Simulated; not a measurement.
EuMg2Bi2

Computed with an electronic-structure code (plane waves, PAW, 420 eV cutoff): PBE+U (U_eff = 6 eV on Eu 4f) with spin–orbit coupling, two-component spinors, Γ-centred 6×6×4 mesh, 0.05 eV Gaussian smearing; PAW files: the program's generated set soft_2.

```
Eu Mg Bi
1.0
     4.84466    0.00000    0.00000
    -2.42233    4.19559    0.00000
     0.00000    0.00000    7.91306
Eu Mg Bi
1 2 2
Direct
  0.00000 0.00000 0.00000
  0.66667 0.33333 0.62722
  0.33333 0.66667 0.37278
  0.66667 0.33333 0.24894
  0.33333 0.66667 0.75106
```

The chain of runs began from a measured cell (COD), expanded in volume.

Magnetic state: ferromagnetic, site spin moments Eu 6.51 μB, along [111] (Cartesian), which lowers the symmetry.

The pressure at this geometry is 0.0 GPa.

Q: Which orbitals carry the states at the Fermi level, and how many states are there?

A: The filled and empty bands only just touch, so this is a zero-gap or semimetallic case rather than a good metal. Within 0.1 eV of it: Bi 6p 51 %, Eu 5d 36 % (shares among the projected shells). The density of states at the Fermi level is about 0.022 states/eV per cell, averaged over 0.3 eV.

Density of states (tetrahedra, averaged over 0.5 eV; states/eV per cell of 5 atoms; energy in eV from the Fermi level; projections on Löwdin-orthogonalised atomic orbitals, summed over sites):

```
    E  total  Bi 6p  Eu 5d  Eu 4f j=7/2  Eu 4f j=5/2  Mg 3s
-4.60    3.0    1.8    0.3          0.0          0.0    0.7
-4.10    3.7    2.4    0.2          0.0          0.0    0.8
-3.60    1.1    0.6    0.1          0.1          0.1    0.1
-3.10    8.8    2.1    0.2          1.7          4.3    0.3
-2.60   10.1    2.3    0.3          5.1          2.0    0.2
-2.10    5.1    3.6    0.5          0.4          0.1    0.1
-1.60    3.4    2.6    0.4          0.0          0.0    0.1
-1.10    2.1    1.6    0.3          0.0          0.0    0.0
-0.60    0.6    0.5    0.1          0.0          0.0    0.0
-0.10    0.1    0.0    0.0          0.0          0.0    0.0
 0.40    0.8    0.1    0.4          0.0          0.0    0.1
 0.90    3.1    0.3    1.5          0.0          0.0    0.5
 1.40    3.9    0.4    1.3          0.0          0.0    0.8
 1.90    5.2    0.5    1.9          0.0          0.0    1.0
 2.40    4.5    0.4    1.8          0.0          0.0    0.5
 2.90    5.6    0.5    2.5          0.0          0.0    0.3
```

Formal charges Eu²⁺, Mg²⁺, Bi³⁻ leave Eu²⁺ with an open 4f⁷ shell. The run still finds no gap: within 0.1 eV of the Fermi level the projected states are 51 % Bi 6p, 36 % Eu 5d.

Of the 7.00 f electrons on Eu, 3.29 have j = 5/2 and 3.71 have j = 7/2, a share of 47 % in j = 5/2. Without spin–orbit coupling the share would be 6/14 = 43 %, in the jj limit 86 %, so the shell stands 10 % of the way to jj coupling; exchange, which aligns spins across both levels, holds it back.

Hund's first rule gives Eu²⁺ with 7 f electrons 7 unpaired spins, a spin moment of 7 μB; the run has 6.51 μB on Eu (Gaussian weights of 0.5 Å) and 7.00 f electrons on orthogonalised orbitals. The moment is close to the ion's, so in this run the shell is localised and nearly fully polarised.

Site moments are of spin, integrated over Gaussian weights of 0.5 Å, which gives about a tenth less on f atoms than spheres do. Only parallel moments were tried, so the real magnetic order may be another.

Of two timed runs behind this (inputs of 5 atoms), the shorter took 45 s of wall time and the longer 2.1 min, on 4 threads of Arm Neoverse V2. Of these: PBE+U single point with spin-orbit coupling, 2.1 min. Launch command: `dft run input.yaml --threads 4 --pin off --max-ram 7168MiB --backend cpu --events-out ev --progress --plain --runs-dir out`. The hosts were shared, and the program was a development build.
